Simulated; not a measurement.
## Polymorphs of HfZn2

Level of theory: DFT PBE, scalar-relativistic, plane waves, PAW. Settings: cutoff 420 eV, Γ-centred meshes no coarser than 0.19 Å⁻¹ for metals and 0.3 Å⁻¹ for insulators (2π included), Gaussian smearing.

Temperature and zero-point effects are left out. Only the structures computed here compete, so a lower one can exist. The k mesh leaves about 4 meV/atom of noise in metals. Spin–orbit coupling is left out. No run is spin-polarised.

| # | started from | space group | atoms | V (Å³/atom) | ΔE (meV/atom) | gap on mesh (eV) |
| --- | --- | --- | --- | --- | --- | --- |
| 1 | database cell | Fd-3m (No. 227) | 6 | 16.5 | 0 | 0.00 |
| 2 | MoSi2 (C11b) type, changed | I4/mmm (No. 139) | 3 | 16.9 | 55 | 0.00 |
| 3 | Ni2In type | P6_3/mmc (No. 194) | 6 | 16.9 | 87 | 0.00 |
| 4 | marcasite type, changed | Immm (No. 71) | 3 | 17.6 | 261 | 0.00 |
| 5 | sites of a reported Cr2B cell | I4/mcm (No. 140) | 6 | 20.0 | 484 | 0.00 |
| 6 | fluorite type | Fm-3m (No. 225) | 3 | 20.8 | 625 | 0.00 |

The lowest structure: Space group Fd-3m (No. 227), cubic, a = 7.348 Å. Hf has 12 Zn at 3.05 Å and 4 Hf at 3.18 Å; around Zn lie 6 Zn at 2.60 Å and 6 Hf at 3.05 Å. Its energy against the elements is -0.21 eV/atom. Energies over the elements count from the lowest elemental structures computed at the same level, with no empirical corrections.

```cif
data_structure
_symmetry_space_group_name_H-M 'Fd-3m:1'
_symmetry_Int_Tables_number 227
_cell_length_a 7.3484
_cell_length_b 7.3484
_cell_length_c 7.3484
_cell_angle_alpha 90.000
_cell_angle_beta 90.000
_cell_angle_gamma 90.000
_cell_volume 396.81
loop_
_atom_site_label
_atom_site_type_symbol
_atom_site_symmetry_multiplicity
_atom_site_Wyckoff_symbol
_atom_site_fract_x
_atom_site_fract_y
_atom_site_fract_z
_atom_site_occupancy
Hf1 Hf 8 b 0.00000 0.00000 0.50000 1
Zn1 Zn 16 c 0.12500 0.12500 0.12500 1
```

The second: Space group I4/mmm (No. 139), tetragonal, a = 3.007 Å, c = 11.245 Å. Hf has 8 Zn at 2.91 Å and 4 Hf at 3.01 Å; Zn is coordinated by 4 Zn at 2.68 Å, 4 Hf at 2.91 Å and 4 Zn at 3.01 Å.

Timing: 11 of the runs behind this (inputs of 2 to 6 atoms) needed 10 s to 8.2 min of wall time each (median 41 s), on 1 to 8 threads of various Arm Neoverse and Intel Xeon processors (where recorded). Launch command of the longest: `dft run input.yaml --threads 1 --pin off --max-ram 2560MiB --backend cpu --events-out ev --progress --plain --runs-dir out`. Some hosts were shared, and the program was a development build.
